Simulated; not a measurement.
Al3Ru2: a faulty run and its cure

The input below was meant for crystalline Al3Ru2, with PBEsol, plane waves and PAW.

```yaml
crystal:
  lattice:
    - [-2.9081023457, 2.9081023457, 13.4985118968]
    - [2.9081023457, -2.9081023457, 13.4985118968]
    - [2.9081023457, 2.9081023457, -13.4985118968]
  atoms:
    - { symbol: Al, position: [0.0, 0.0, 0.0] }
    - { symbol: Al, position: [0.80618462, 0.80618462, 0.0] }
    - { symbol: Al, position: [0.19381538, 0.19381538, 0.0] }
    - { symbol: Ru, position: [0.60586857, 0.60586857, 0.0] }
    - { symbol: Ru, position: [0.39413143, 0.39413143, 0.0] }
basis:
  ecutwfc: 420
kpoints:
  mp_grid: { grid: [6, 6, 6] }
hamiltonian:
  xc: pbesol
scf:
  occupations: { method: gaussian, width: 0.1 }
  max_iter: 78
output:
  forces: true
  stress: true
  eigenvalues: true
```

Command:

```bash
dft run input.yaml --threads 1 --pin off --max-ram 2560MiB --backend cpu --events-out ev --progress --plain --runs-dir out
```

The program printed (HF is the Harris–Foulkes energy, dr2 the density residual in eV):

```text
Pseudopotential: Al, paw, valence charge 3, recommended cutoff 420 eV (normal)
Pseudopotential: Ru, paw, valence charge 16, recommended cutoff 420 eV (normal)
Crystal: 5 atoms, lattice volume = 456.631 Å³
Basis set: ecut = 420 eV, 8957 PW (Γ), FFT grids on a1+a3, a2+a3, a3, exchange–correlation on 80×80×192 points (8 copies of the dense FFT grid, shifted against one another)
Bands: 26, of which v1, the nominal top of the filled ones, is band 21 counted from 1 (20 counted from 0)
Symmetry: 16 space group operations
Space group: I4/mmm (ITA 139), of the structure as read, at distance tolerance 7.7e-5 Å
k-points: 30 of 216
PAW frozen core: Al, regenerated for the run's functional, and the local potential with it (the file was generated under x = pbe(κ = 0.804, μ = 0.2195), c = pbe(β = 0.0667))
PAW frozen core: Ru, regenerated for the run's functional, and the local potential with it (the file was generated under x = pbe(κ = 0.804, μ = 0.2195), c = pbe(β = 0.0667))
Initial density: superposition of atomic densities, corrected by the library's trained network
SCF iter   1: HF=-13181.379676 eV  Δρ=2.49e-2  dr2=9.78e0
SCF iter   2: HF=-13180.852458 eV  Δρ=1.96e-2  dr2=1.82e0
SCF iter   3: HF=-13181.076868 eV  Δρ=4.01e-2  dr2=3.58e0
SCF iter   4: HF=-13180.781730 eV  Δρ=4.85e-3  dr2=9.72e-2
   ...
SCF iter   9: HF=-13180.771011 eV  Δρ=5.10e-5  dr2=1.25e-5
SCF iter  10: HF=-13180.771010 eV  Δρ=1.76e-5  dr2=7.08e-7
SCF iter  11: F=-13180.771011 eV  HF=-13180.771011 eV  Δρ=3.05e-6  dr2=3.09e-8
SCF 1 converged in 11 iterations: F = -13180.771011 eV  dr2 = 3.09e-8
SCF converged after 11 iterations
Free energy (F): -13180.771011 eV
E sigma→0 (E₀):  -13180.603272 eV
Entropy (-TS):   -0.335477 eV (-67.095 meV/atom)
Fermi energy:    -0.808406 eV
--- Forces (eV/Å), atoms counted from 1 ---
  atom   1  Al     0.00000000     0.00000000     0.00000000
  atom   2  Al     0.00000000     0.00000000     0.30145667
  atom   3  Al     0.00000000    -0.00000000    -0.30145667
  atom   4  Ru     0.00000000     0.00000000     0.19052453
  atom   5  Ru     0.00000000     0.00000000    -0.19052453
--- Stress (GPa, compression-positive) ---
       -2.589355      -0.000000      -0.000000
       -0.000000      -2.589355       0.000000
        0.000000       0.000000      -2.514754
  P = ⅓ Tr σ = -2.5645 GPa (-25.645 kbar)
```

Question: What is the cause?
A. A cutoff meant in rydberg typed as eV
B. Lattice vectors in bohr read as angstrom
C. A Hubbard U on a species that isn't in the cell
D. Spin-orbit coupling without non-collinear spin
E. Fixed occupations on a metal

Answer: B. Every length is 1.89 times too long, so the atoms are nearly free. The cure is the vectors in angstrom.

Mended input, as a difference (which also takes the mesh and iteration limit of the reference run):

```diff
 crystal:
   lattice:
-    - [-2.9081023457, 2.9081023457, 13.4985118968]
-    - [2.9081023457, -2.9081023457, 13.4985118968]
-    - [2.9081023457, 2.9081023457, -13.4985118968]
+    - [-1.538900875, 1.538900875, 7.14310203]
+    - [1.538900875, -1.538900875, 7.14310203]
+    - [1.538900875, 1.538900875, -7.14310203]
 kpoints:
-  mp_grid: { grid: [6, 6, 6] }
+  mp_grid: { grid: [16, 16, 16] }
 scf:
-  max_iter: 78
```

With the mended input the run converges and gives a pressure of -1.03 GPa, a largest force of 0.032 eV/Å, no gap. The faulty run's energy lay 5.88 eV per atom higher.

The mended run took 30 s on 1 thread of Arm Neoverse V2 (shared host), peak memory 0.64 GiB.